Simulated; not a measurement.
# How ZnSe relaxes around defects on Zn sites

Host: ZnSe (zinc blende type, F-43m), a cell from the COD. Each run holds one defect in a supercell and relaxes the ions at the host's lattice; DFT with the program (plane waves and PAW, scalar-relativistic, PBE). Charged cells have a uniform background.

| defect | cell charge | atoms in the cell | neighbours in the host (Å) | after relaxing (Å) | change (%) | gap on the mesh (eV) |
| --- | --- | --- | --- | --- | --- | --- |
| Na for Zn | -1 | 54 | 4 Se at 2.45 | 2.62 | +6.6 | 1.3 |
| Al for Zn | +1 | 54 | 4 Se at 2.45 | ? | ? | ? |
| Ga for Zn | +1 | 54 | 4 Se at 2.45 | 2.45 | -0.3 | 1.2 |
| Sr for Zn | 0 | 54 | 4 Se at 2.45 | 2.82 | +14.8 | 1.3 |
| Cd for Zn | 0 | 54 | 4 Se at 2.45 | 2.59 | +5.7 | 1.3 |
| La for Zn | +1 | 54 | 4 Se at 2.45 | 2.81 | +14.3 | 1.4 |

Problem. Estimate the withheld values for Al for Zn (+1).

Solution. after relaxing (Å): 2.42; change (%): -1.2; gap on the mesh (eV): 1.3. The neighbours move outwards for Na for Zn (-1), Sr for Zn, Cd for Zn and La for Zn (+1). They move inwards for Al for Zn (+1). The widest shell is that of Sr for Zn (+14.8 %), the tightest that of Al for Zn (+1) (-1.2 %). Over the substituted atoms the rank correlation of the mean distance with the covalent radius of the new atom is 0.94; the charge of the cells differs too.

A straight line through the other 5 rows, mean distance = 1.936 + 0.432 × covalent radius (rms miss 0.03 Å), gives 2.46 Å for covalent radius = 1.21, outside the range of the rows; the run gives 2.42 Å, no farther from the line than the rows themselves.

The perfect cells hold 54 atoms, so the defects feel their images. The atoms started on their sites, so minima off the site may be missed. Runs in which the defect rebuilt its surroundings (a neighbour moved by more than 0.75 Å, or the shell split) are left out, so the table shows the tamer cases.

Cost: 6 timed runs behind this (inputs of 54 atoms) took 96 s to 4.7 min of wall time each (median 3.4 min), on 4 threads of various AMD EPYC, Arm Neoverse and Intel Xeon processors. Launch command: `dft run input.yaml --threads 4 --pin off --max-ram 8192MiB --backend cpu --events-out ev --progress --plain --runs-dir out`. The machines were shared, so the times are rough. The program was a development build.
